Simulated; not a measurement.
# Mg2Ge (Fm-3m): further runs

Aim: see how the results for Mg2Ge move with the level of theory and the settings. Levels: PBE+D3(BJ)+ATM, revPBE+D4, LDA. Tasks: density of states, elastic constants, projected density of states.

All numbers are computed with an electronic-structure code; they aren't measurements. Logs are shortened: lines on timing, memory, paths and dates and some standing lists are left out, and cuts for length are marked.

## 1. The crystal as given

Symmetry: Fm-3m, No. 225, cubic system. Conventional cell: a = 6.378 Å, b = 6.378 Å, c = 6.378 Å, α = 90.00°, β = 90.00°, γ = 90.00°. Ge (site symmetry m-3m) is surrounded by 8 Mg at 2.76 Å. Mg (site symmetry -43m) has 4 Ge at 2.76 Å as nearest neighbours.

## 2. Density of states, PBE+D3(BJ)+ATM, spin-orbit coupling, no magnetisation (atoms moved at random, drawn with an rms of 0.1 Å)

File run.py:

```python
import json

import ase.io
import numpy as np

import dft as az

atoms = ase.io.read("POSCAR", format="vasp")

calculation = (
    az.Crystal.from_ase(atoms)
    .calculation()
    .kpoints(6, 6, 6)
    .functional("pbe", dispersion="d3bjatm")
    .pseudopotentials(kind="paw_fr")
    .spin("noncollinear", soc=True)
    .scf(extra_bands=7)
    .occupations(method="cold", width=0.01)
    .density_of_states(energy_step=0.05, projected=False, nscf_kmesh=(9, 9, 9))
    .forces()
    .stress()
    .band_table(publish=True)
)
outcome = calculation.run(threads=2, events_out="events.jsonl")

report = outcome.report
for line in open("events.jsonl"):
    event = json.loads(line)
    if event["event"] == "scf_iter":
        d = event["data"]
        print(f"SCF {d['iter']:3d}  HF = {d['harris_foulkes_ev']:.6f} eV  dr2 = {d['dr2_ev']:.2e} eV")
    elif event["event"] in ("relax_step", "md_step"):
        d = event["data"]
        print(f"{event['event']} {d['step']:3d}  E = {d['lagrangian_ev']:.6f} eV")
np.set_printoptions(precision=5, suppress=True, linewidth=110)
print("converged:", report["converged"], "after", report["n_iterations"], "iterations")
print(f"free energy {report['free_energy_ev']:.6f} eV, Fermi level {report['fermi_energy_ev']:.4f} eV")
for key in ("band_edges_ev", "magnetization_mub", "site_moments_mub", "site_moments_nc_mub", "forces_ev_ang",
                "stress_gpa"):
    if report.get(key) is not None:
        print(key, np.array(report[key]), sep="\n")
```

File POSCAR:

```
Mg2Ge
1.0
    0.0000000000      3.1890000000      3.1890000000
    3.1890000000      0.0000000000      3.1890000000
    3.1890000000      3.1890000000      0.0000000000
Ge Mg
1 2
Direct
   -0.0112610000      0.0071170000      0.0175780000
    0.7847590000      0.7362700000      0.7430780000
    0.2401350000      0.2258330000      0.2940610000
```

Potentials or basis: built-in PAW.

Run with:

```bash
python run.py
```

Standard output:

```text
DeckWarning: basis.ecutwfc = 420 eV, auto-derived from the records' recommended cutoffs: set by Ge (normal level)
PlacementWarning: RAYON_NUM_THREADS=2 ignored (pool sized by the plan → 2); use plan(threads=…)
SCF   1  HF = -8144.396355 eV  dr2 = 5.83e-01 eV
SCF   2  HF = -8144.318003 eV  dr2 = 2.28e-01 eV
SCF   3  HF = -8144.312575 eV  dr2 = 6.17e-03 eV
SCF   4  HF = -8144.315218 eV  dr2 = 2.56e-04 eV
SCF   5  HF = -8144.315442 eV  dr2 = 2.89e-05 eV
SCF   6  HF = -8144.315379 eV  dr2 = 9.13e-07 eV
SCF   7  HF = -8144.315379 eV  dr2 = 5.10e-09 eV
converged: True after 7 iterations
free energy -8144.315379 eV, Fermi level 7.0145 eV
magnetization_mub
0.0
site_moments_nc_mub
[[0. 0. 0.]
 [0. 0. 0.]
 [0. 0. 0.]]
forces_ev_ang
[[-0.29154  0.29946 -0.09954]
 [ 0.52755 -0.05685 -0.41798]
 [-0.236   -0.24262  0.51751]]
stress_gpa
[[-0.5634   0.60259 -0.04903]
 [ 0.60259 -0.84954 -0.61639]
 [-0.04903 -0.61639 -0.31598]]
```

dos.tsv:

```text
# E-E_F[eV]	g_bin_mean(E)[states/eV]	N(E)
# format = dft-dos/2
# fermi_ev = 7.085359
# fermi_mp_grid = 9 9 9
# fermi_mp_shift = 0 0 0
# nscf_kmesh_grid = 9 9 9
# nscf_kmesh_shift = 0 0 0
# levels_connected = by_index
# tetrahedron_fermi_ev = 7.090932
# g_bin_mean(E): the states in a bin one row spacing wide, centred on E, divided by that spacing. States that the method places at a single energy (under output.dos.method: tetrahedron, those of a tetrahedron whose four corners have one energy) are counted whole in the row whose bin holds that energy (on the edge of two bins, in the lower row). The sum of g_bin_mean over a run of rows, times the row spacing, is the number of states from half a spacing under the first of them to half a spacing over the last (a plain sum, not the trapezoid rule).
-76.755097	0.000000e0	0.000000e0
-76.705097	0.000000e0	0.000000e0
-76.655097	0.000000e0	0.000000e0
-76.605097	0.000000e0	0.000000e0
-76.555097	0.000000e0	0.000000e0
-76.505097	0.000000e0	0.000000e0
[... 1687 lines left out ...]
7.894903	0.000000e0	4.100000e1
7.944903	0.000000e0	4.100000e1
```

engine_input.yaml:

```text
crystal:
  lattice:
    - [0.0, 3.189, 3.189]
    - [3.189, 0.0, 3.189]
    - [3.189, 3.189, 0.0]
  atoms:
    - { symbol: Ge, position: [-0.011260999999999998, 0.007116999999999999, 0.017578] }
    - { symbol: Mg, position: [0.784759, 0.7362699999999999, 0.7430780000000001] }
    - { symbol: Mg, position: [0.240135, 0.22583299999999998, 0.2940610000000001] }
kpoints:
  mp_grid:
    grid: [6, 6, 6]
hamiltonian:
  xc: pbe
  dispersion: d3bjatm
  pseudopotentials:
    kind: paw_fr
magnetization:
  noncollinear: true
  spin_orbit: true
scf:
  n_extra_bands: 7
  occupations:
    method: cold
    width: 0.01
output:
  dos:
    de: 0.05
    projected: false
    nscf_kmesh:
      grid: [9, 9, 9]
  forces: true
  stress: true
  eigenvalues: true
```

Wall time 2.4 min (2 threads of Arm Neoverse N1, shared host); peak memory 1.2 GiB.

Results:

```
Free energy                          : -8144.3154 eV
Pressure                             : -0.6 GPa
Largest force                        : 0.675 eV/Å
Band gap on the k mesh               : none (metal or under the smearing width)
Density of states at the Fermi level : 0.01 states/eV per cell
```

Forces in eV/Å, atoms in the order of the input:
```
Ge  -0.292  0.299 -0.100
Mg   0.528 -0.057 -0.418
Mg  -0.236 -0.243  0.518
```

Stress tensor (GPa, compression positive):
```
-0.56  0.60 -0.05
 0.60 -0.85 -0.62
-0.05 -0.62 -0.32
```

States per cell in windows of 0.5 eV (zero at the Fermi level; states under -8 eV left out):
```
from (eV)  total
     -8.0   0.00
     -7.5   0.00
     -7.0   0.00
     -6.5   0.00
     -6.0   0.00
     -5.5   0.02
     -5.0   0.42
     -4.5   0.99
     -4.0   0.43
     -3.5   0.56
     -3.0   0.60
     -2.5   0.86
     -2.0   0.90
     -1.5   0.76
     -1.0   0.40
     -0.5   0.08
      0.0   0.10
      0.5   0.30
      1.0   0.74
      1.5   1.10
      2.0   0.58
      2.5   0.94
      3.0   0.93
      3.5   0.69
      4.0   0.49
      4.5   0.48
      5.0   0.33
      5.5   0.15
      6.0   0.09
      6.5   0.05
      7.0   0.02
      7.5   0.00
```

Caveat: pairwise dispersion overbinds metals, which lowers pressure and volume.

## 3. Elastic constants, revPBE+D4

File run.py:

```python
import json

import ase.io
import numpy as np
from ase.calculators.calculator import CalculationFailed, Calculator
from ase.stress import full_3x3_to_voigt_6_stress
from ase.units import GPa

import dft as az

class DftCalculator(Calculator):
    implemented_properties = ["energy", "free_energy", "forces", "stress", "magmom"]

    def calculate(self, atoms, properties, system_changes):
        super().calculate(atoms, properties, system_changes)
        structure = atoms.copy()
        structure.set_constraint()
        structure.set_momenta(None)
        structure.set_masses(None)
        outcome = (
            az.Crystal.from_ase(structure)
            .calculation()
            .basis(xc_grid=2)
            .kpoints(6, 6, 6)
            .functional("revpbe", dispersion="d4")
            .pseudopotentials(kind="nc", accuracy="stringent")
            .scf(tolerance=2e-10)
            .occupations(method="cold", width=0.1)
            .forces()
            .stress()
            .run(threads=2)
        )
        if not outcome.report["converged"]:
            raise CalculationFailed("SCF not converged")
        report = outcome.report
        self.results = {
            "free_energy": report["lagrangian_ev"],
            "energy": report["lagrangian_ev"],
            "forces": np.array(report["forces_ev_ang"]),
            "stress": -GPa * full_3x3_to_voigt_6_stress(report["stress_gpa"]),
            "magmom": report["magnetization_mub"],
        }

np.set_printoptions(precision=5, suppress=True, linewidth=110)
atoms = ase.io.read("Mg2Ge.xyz")
atoms.calc = DftCalculator()
cell = atoms.cell[:].copy()
pairs = [(0, 0), (1, 1), (2, 2), (1, 2), (0, 2), (0, 1)]
C = np.zeros((6, 6))
for j, (a, b) in enumerate(pairs):
    stress = []
    for e in (0.005, -0.005):
        strain = np.eye(3)
        strain[a, b] += e if a == b else e / 2
        strain[b, a] = strain[a, b]
        atoms.set_cell(cell @ strain, scale_atoms=True)
        stress.append(atoms.get_stress())
    C[:, j] = (stress[0] - stress[1]) / (2 * 0.005) / GPa
print("clamped-ion stress-strain coefficients (GPa, Voigt)", C.round(1), sep="\n")
print(f"Voigt bulk modulus {(C[:3, :3].sum()) / 9:.1f} GPa")
json.dump({"C": C.tolist()}, open("results.json", "w"))
```

File Mg2Ge.xyz:

```xyz
3
Lattice="0.0000000000 3.1890000000 3.1890000000 3.1890000000 0.0000000000 3.1890000000 3.1890000000 3.1890000000 0.0000000000" Properties=species:S:1:pos:R:3 pbc="T T T"
Ge     0.0000000000      0.0000000000      0.0000000000
Mg     4.7835000000      4.7835000000      4.7835000000
Mg     1.5945000000      1.5945000000      1.5945000000
```

Potentials or basis: PseudoDojo stringent.

Run with:

```bash
python run.py
```

Wall time 3.5 min (2 threads of Arm Neoverse N1, shared host); peak memory 0.91 GiB.

Results (log left out):

| Quantity | Value |
| --- | --- |
| Clamped-ion elastic constants C11, C12, C44 | 109, 23, 46 GPa |
| Voigt bulk modulus | 51 GPa |

Elastic tensor in Voigt notation (GPa, ions clamped, in the Cartesian axes of the cell as first typed):
```
109  23  23   0   0   0
 23 109  23   0   0   0
 23  23 109   0   0   0
  0   0   0  46   0   0
  0   0   0   0  46   0
  0   0   0   0   0  46
```

Caveat: the potentials were made for another functional, which shifts forces and pressure.

## 4. Projected density of states, LDA (cell strained at random at fixed volume)

File run.py:

```python
import json

import ase.io
import numpy as np

import dft as az

atoms = ase.io.read("POSCAR", format="vasp")

calculation = (
    az.Crystal.from_ase(atoms)
    .calculation()
    .kpoints(6, 6, 6)
    .functional("lda")
    .pseudopotentials(kind="nc", accuracy="standard")
    .scf(extra_bands=7)
    .occupations(method="fermi_dirac", width=0.025)
    .density()
    .potential()
    .output_files(volumetric_format="npy")
    .electron_localization_function()
    .density_of_states(energy_step=0.05, projected=True, nscf_kmesh=(9, 9, 9))
    .forces()
    .stress()
    .band_table(publish=True)
)
outcome = calculation.run(threads=2, events_out="events.jsonl")

report = outcome.report
for line in open("events.jsonl"):
    event = json.loads(line)
    if event["event"] == "scf_iter":
        d = event["data"]
        print(f"SCF {d['iter']:3d}  HF = {d['harris_foulkes_ev']:.6f} eV  dr2 = {d['dr2_ev']:.2e} eV")
    elif event["event"] in ("relax_step", "md_step"):
        d = event["data"]
        print(f"{event['event']} {d['step']:3d}  E = {d['lagrangian_ev']:.6f} eV")
np.set_printoptions(precision=5, suppress=True, linewidth=110)
print("converged:", report["converged"], "after", report["n_iterations"], "iterations")
print(f"free energy {report['free_energy_ev']:.6f} eV, Fermi level {report['fermi_energy_ev']:.4f} eV")
for key in ("band_edges_ev", "magnetization_mub", "site_moments_mub", "site_moments_nc_mub", "forces_ev_ang",
                "stress_gpa", "kpoints_frac", "eigenvalues_ev"):
    if report.get(key) is not None:
        print(key, np.array(report[key]), sep="\n")
```

File POSCAR:

```
Mg2Ge
1.0
   -0.0104840000      3.1748040000      3.1388890000
    3.2274430000     -0.0645060000      3.1929110000
    3.1628550000      3.1642380000      0.0000820000
Ge Mg
1 2
Direct
    0.0000000000      0.0000000000      0.0000000000
    0.7500000000      0.7500000000      0.7500000000
    0.2500000000      0.2500000000      0.2500000000
```

Potentials or basis: PseudoDojo standard.

Run with:

```bash
python run.py
```

Standard output:

```text
DeckWarning: basis.ecutwfc = 1142.878222 eV, auto-derived from the records' recommended cutoffs: set by Mg (normal level)
PlacementWarning: RAYON_NUM_THREADS=2 ignored (pool sized by the plan → 2); use plan(threads=…)
SCF   1  HF = -5655.558221 eV  dr2 = 8.02e-01 eV
SCF   2  HF = -5655.275773 eV  dr2 = 1.04e-01 eV
SCF   3  HF = -5655.252532 eV  dr2 = 4.54e-03 eV
SCF   4  HF = -5655.251436 eV  dr2 = 4.56e-04 eV
SCF   5  HF = -5655.251377 eV  dr2 = 6.61e-06 eV
SCF   6  HF = -5655.251271 eV  dr2 = 1.16e-07 eV
SCF   7  HF = -5655.251271 eV  dr2 = 5.22e-10 eV
converged: True after 7 iterations
free energy -5655.251271 eV, Fermi level 7.0787 eV
magnetization_mub
0.0
forces_ev_ang
[[ 0.       0.       0.     ]
 [-0.01221  0.01238 -0.02317]
 [ 0.01221 -0.01238  0.02317]]
stress_gpa
[[-2.46672  0.8927  -0.66507]
 [ 0.8927  -2.50427  0.66256]
 [-0.66507  0.66256 -1.59383]]
kpoints_frac
[[ 0.       0.       0.     ]
 [ 0.       0.       0.16667]
 [ 0.       0.       0.33333]
 [ 0.       0.      -0.5    ]
 [ 0.       0.16667  0.     ]
 [ 0.       0.16667  0.16667]
 [ 0.       0.16667  0.33333]
 [ 0.       0.16667 -0.5    ]
 [ 0.       0.16667 -0.33333]
 [ 0.       0.16667 -0.16667]
 [ 0.       0.33333  0.     ]
 [ 0.       0.33333  0.16667]
 [ 0.       0.33333  0.33333]
 [ 0.       0.33333 -0.5    ]
 [ 0.       0.33333 -0.33333]
 [ 0.       0.33333 -0.16667]
 [ 0.      -0.5      0.     ]
 [ 0.      -0.5      0.16667]
 [ 0.      -0.5      0.33333]
 [ 0.      -0.5     -0.5    ]
 [ 0.16667  0.       0.     ]
 [ 0.16667  0.       0.16667]
 [ 0.16667  0.       0.33333]
 [ 0.16667  0.      -0.5    ]
 [ 0.16667  0.      -0.33333]
 [ 0.16667  0.      -0.16667]
 [ 0.16667  0.16667  0.     ]
 [ 0.16667  0.16667  0.16667]
 [ 0.16667  0.16667  0.33333]
 [ 0.16667  0.16667 -0.5    ]
 [ 0.16667  0.16667 -0.33333]
 [ 0.16667  0.16667 -0.16667]
 [ 0.16667  0.33333  0.     ]
 [ 0.16667  0.33333  0.16667]
 [ 0.16667  0.33333  0.33333]
 [ 0.16667  0.33333 -0.5    ]
 [ 0.16667  0.33333 -0.33333]
 [ 0.16667  0.33333 -0.16667]
 [ 0.16667 -0.5      0.     ]
 [ 0.16667 -0.5      0.16667]
 [ 0.16667 -0.5      0.33333]
 [ 0.16667 -0.5     -0.5    ]
 [ 0.16667 -0.5     -0.33333]
 [ 0.16667 -0.5     -0.16667]
 [ 0.16667 -0.33333  0.     ]
 [ 0.16667 -0.33333  0.16667]
 [ 0.16667 -0.33333  0.33333]
 [ 0.16667 -0.33333 -0.5    ]
 [ 0.16667 -0.33333 -0.33333]
 [ 0.16667 -0.33333 -0.16667]
 [ 0.16667 -0.16667  0.     ]
 [ 0.16667 -0.16667  0.16667]
 [ 0.16667 -0.16667  0.33333]
 [ 0.16667 -0.16667 -0.5    ]
 [ 0.16667 -0.16667 -0.33333]
 [ 0.16667 -0.16667 -0.16667]
 [ 0.33333  0.       0.     ]
 [ 0.33333  0.       0.16667]
 [ 0.33333  0.       0.33333]
 [ 0.33333  0.      -0.5    ]
 [ 0.33333  0.      -0.33333]
 [ 0.33333  0.      -0.16667]
 [ 0.33333  0.16667  0.     ]
 [ 0.33333  0.16667  0.16667]
 [ 0.33333  0.16667  0.33333]
 [ 0.33333  0.16667 -0.5    ]
 [ 0.33333  0.16667 -0.33333]
 [ 0.33333  0.16667 -0.16667]
 [ 0.33333  0.33333  0.     ]
 [ 0.33333  0.33333  0.16667]
 [ 0.33333  0.33333  0.33333]
 [ 0.33333  0.33333 -0.5    ]
 [ 0.33333  0.33333 -0.33333]
 [ 0.33333  0.33333 -0.16667]
 [ 0.33333 -0.5      0.     ]
 [ 0.33333 -0.5      0.16667]
 [ 0.33333 -0.5      0.33333]
 [ 0.33333 -0.5     -0.5    ]
 [ 0.33333 -0.5     -0.33333]
 [ 0.33333 -0.5     -0.16667]
 [ 0.33333 -0.33333  0.     ]
 [ 0.33333 -0.33333  0.16667]
 [ 0.33333 -0.33333  0.33333]
 [ 0.33333 -0.33333 -0.5    ]
 [ 0.33333 -0.33333 -0.33333]
 [ 0.33333 -0.33333 -0.16667]
 [ 0.33333 -0.16667  0.     ]
 [ 0.33333 -0.16667  0.16667]
 [ 0.33333 -0.16667  0.33333]
 [ 0.33333 -0.16667 -0.5    ]
 [ 0.33333 -0.16667 -0.33333]
 [ 0.33333 -0.16667 -0.16667]
 [-0.5      0.       0.     ]
 [-0.5      0.       0.16667]
 [-0.5      0.       0.33333]
 [-0.5      0.      -0.5    ]
 [-0.5      0.16667  0.     ]
 [-0.5      0.16667  0.16667]
 [-0.5      0.16667  0.33333]
 [-0.5      0.16667 -0.5    ]
 [-0.5      0.16667 -0.33333]
 [-0.5      0.16667 -0.16667]
 [-0.5      0.33333  0.     ]
 [-0.5      0.33333  0.16667]
 [-0.5      0.33333  0.33333]
 [-0.5      0.33333 -0.5    ]
 [-0.5      0.33333 -0.33333]
 [-0.5      0.33333 -0.16667]
 [-0.5     -0.5      0.     ]
 [-0.5     -0.5      0.16667]
 [-0.5     -0.5      0.33333]
 [-0.5     -0.5     -0.5    ]]
eigenvalues_ev
[[-68.45084 -68.44772 -35.88887 ...  12.96692  13.13495  13.2732 ]
 [-68.45063 -68.44792 -35.88785 ...  12.05675  12.23997  13.19449]
 [-68.45005 -68.44849 -35.88506 ...  12.82302  13.21114  13.4043 ]
 ...
 [-68.44961 -68.44892 -35.89015 ...  14.87713  15.32439  16.77057]
 [-68.44947 -68.44907 -35.88609 ...  13.59912  14.83155  15.41385]
 [-68.44927 -68.44927 -35.88123 ...  14.74938  15.25974  15.41473]]
```

It took 90 s on 2 threads of Arm Neoverse N1, shared host; peak memory 1.6 GiB.

What came out:

- Free energy: -5655.2513 eV
- Pressure: -2.2 GPa
- Largest force: 0.029 eV/Å
- Band gap on the k mesh: none (metal or under the smearing width)
- Density of states at the Fermi level: 0.00 states/eV per cell

Forces on the atoms (eV/Å):
```
Ge   0.000  0.000  0.000
Mg  -0.012  0.012 -0.023
Mg   0.012 -0.012  0.023
```

States per cell in windows of 1 eV (zero at the Fermi level; states under -8 eV left out):
| from (eV) | total | Ge 4p | Mg 3s | Ge 4s |
| --- | --- | --- | --- | --- |
| -8.0 | 0.00 | 0.00 | 0.00 | 0.00 |
| -7.0 | 0.00 | 0.00 | 0.00 | 0.00 |
| -6.0 | 0.00 | 0.00 | 0.00 | 0.00 |
| -5.0 | 1.27 | 0.79 | 0.40 | 0.05 |
| -4.0 | 0.97 | 0.62 | 0.23 | 0.09 |
| -3.0 | 1.32 | 0.97 | 0.21 | 0.06 |
| -2.0 | 1.74 | 1.46 | 0.09 | 0.03 |
| -1.0 | 0.71 | 0.64 | 0.01 | 0.00 |
| 0.0 | 0.28 | 0.01 | 0.09 | 0.01 |
| 1.0 | 1.72 | 0.17 | 0.65 | 0.11 |
| 2.0 | 1.50 | 0.17 | 0.37 | 0.05 |
| 3.0 | 1.77 | 0.19 | 0.30 | 0.03 |
| 4.0 | 1.61 | 0.17 | 0.23 | 0.02 |
| 5.0 | 1.63 | 0.14 | 0.18 | 0.01 |
| 6.0 | 1.81 | 0.13 | 0.20 | 0.01 |
| 7.0 | 2.02 | 0.16 | 0.21 | 0.01 |

## 5. Summary

| task | level | potentials or basis | spin | cell | cutoff (eV) | smearing | driver | delta | atoms under strain | gap on the mesh (eV) | pressure (GPa) | largest force (eV/Å) |
| --- | --- | --- | --- | --- | --- | --- | --- | --- | --- | --- | --- | --- |
| density of states | PBE+D3(BJ)+ATM | built-in PAW | SOC, no magnetisation | atoms moved at random, drawn with an rms of 0.1 Å | 420 | cold 0.01 eV | chain | - | - | none | -0.6 | 0.68 |
| elastic constants | revPBE+D4 | PseudoDojo stringent | off | as given | 1687 | cold 0.1 eV | calculator | 0.005 | clamped | - | - | - |
| projected density of states | LDA | PseudoDojo standard | off | cell strained at random at fixed volume | 1143 | fermi-dirac 0.025 eV | chain | - | - | none | -2.2 | 0.03 |

Alike in all rows: k mesh 6 × 6 × 6.

Caveats: pairwise dispersion overbinds metals, which lowers pressure and volume (some runs); the potentials were made for another functional, which shifts forces and pressure (some runs).

Absolute energies hang on the potentials; compare differences alone.
